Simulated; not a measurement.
Input of a run:

input.yaml

```yaml
crystal:
  lattice:
    - [2.538121, 0.0, 0.0]
    - [0.0, 2.538121, 0.0]
    - [0.0, 0.0, 2.538121]
  atoms:
    - { symbol: Li, position: [0.4893516, 0.54891388, 0.46858795] }
    - { symbol: O, position: [0.0106484, 0.95108612, 0.03141205] }
hamiltonian:
  xc: { exchange: pbe, correlation: pbe, exx: { coeff: 0.25, omega: 0.2 } }
  pseudopotentials: { kind: paw }
kpoints:
  mp_grid: { grid: [5, 5, 5] }
scf:
  occupations: { method: fermi_dirac, width: 0.05 }
output:
  forces: true
  stress: true
  eigenvalues: true
```

Potentials or basis: built-in PAW.

Command:

```bash
$ dft run input.yaml --threads 2 --pin off --max-ram 5632MiB --backend cpu --events-out ev --progress --plain --runs-dir out
```

Estimate the band gap on the k mesh.

none (metal or under the smearing width).

Estimate the largest force.

0.446 eV/Å.

Predict the pressure.

-7.1 GPa.

Stress tensor (GPa, compression positive):
```
 -2.05  -0.94   0.82
 -0.94 -13.43  -2.19
  0.82  -2.19  -5.77
```

Caveat: the k mesh is coarse (spacing up to 0.50 Å⁻¹), so the values aren't converged, least of all with exact exchange; the pressure holds a Pulay correction of +0.6 GPa for the finite cutoff; an odd number of electrons without spin polarisation forces a metal; a magnetic or distorted state may lie lower; the PAW data sets come from PBE, with cores solved anew for the run's functional, which leaves a small shift of forces and pressure; the thresholds are loose for stress.

Run time: a run of the calculation behind this (2 atoms in its input) took 11 s of wall time on 2 threads of Arm Neoverse V1, with a peak memory of 0.5 GiB. The host was shared, so the time is rough. The program was a development build.
